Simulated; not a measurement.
# Infrared modes and screening in KO3I (R3m)

Perturbation theory with PBEsol on the PBEsol cell, ground state and force constants on a 6×6×6 mesh. Spin-unpolarised throughout; all numbers are computed.

Space group R3m (No. 160), trigonal; a = 6.168 Å, c = 7.832 Å in the conventional setting, 17.20 Å³ an atom. Around K lie 9 O at 2.90–3.12 Å; around I lie 3 O at 1.84 Å; around O lie 1 I at 1.84 Å and 3 K at 2.90–3.12 Å.

```cif
data_structure
_symmetry_space_group_name_H-M 'R3m:H'
_symmetry_Int_Tables_number 160
_cell_length_a 6.1681
_cell_length_b 6.1681
_cell_length_c 7.8317
_cell_angle_alpha 90.000
_cell_angle_beta 90.000
_cell_angle_gamma 120.000
_cell_volume 258.04
loop_
_atom_site_label
_atom_site_type_symbol
_atom_site_symmetry_multiplicity
_atom_site_Wyckoff_symbol
_atom_site_fract_x
_atom_site_fract_y
_atom_site_fract_z
_atom_site_occupancy
K1 K 3 a 0.33333 0.66667 0.67219 1
I1 I 3 a 0.33333 0.66667 0.17540 1
O1 O 9 b 0.48449 0.51551 0.06355 1
```

Optical modes without the longitudinal term:

| ω (cm⁻¹) | degeneracy | IR intensity, summed over the level ((D/Å)²/amu) |
| --- | --- | --- |
| 88 | 2 | 3.19 |
| 90 | 1 | 1.18 |
| 111 | 1 | 0.00 |
| 168 | 2 | 0.27 |
| 272 | 2 | 3.05 |
| 316 | 1 | 4.75 |
| 655 | 2 | 52.32 |
| 693 | 1 | 9.01 |

All optical modes at Γ are real, from 88 to 693 cm⁻¹ without the longitudinal term; this says nothing of other wave vectors. With the long-range field the highest mode reaches 765 cm⁻¹. By the program's warning the force constants, and with them frequencies and ε⁰, aren't converged on this mesh. Of the real levels 7 are infrared active, the strongest at 655 cm⁻¹.

The electronic dielectric tensor ε∞ is 4.31 along x and y, 3.66 along z. With the ions relaxed, ε⁰ is 11.6 along x and y, 8.9 along z. Born charges, averaged over directions: K +1.24, I +4.17, O -1.80 e.

For comparison, on the r2SCAN cell the mean ε∞ is 3.41 with r2SCAN (ground state on 6×6×6; least gap 2.93 eV), 3.62 with PBE (ground state on 6×6×6; least gap 2.60 eV).

Spin-orbit coupling is left out, which matters wherever the heavy atoms make up the band edges.

Time and hardware: 8 timed runs behind this took 5.8 s to 2.1 min of wall time each (median 33 s), on 2 threads of AMD EPYC 7R13 (Zen 3). Among them: PBE band structure (5 atoms), 5.8 s; r2SCAN single point (5 atoms), 8.6 s; PBEsol relaxation (5 atoms), 28 s; PBE relaxation (5 atoms), 29 s; r2SCAN relaxation (5 atoms), 37 s; PBEsol phonon run, 1.8 min. Launch command: `dft run input.yaml --threads 2 --pin off --max-ram 20275MiB --backend cpu --events-out ev --progress --plain --runs-dir out`. This isn't a like-for-like benchmark. The hosts were shared with other jobs. The program was a development build.
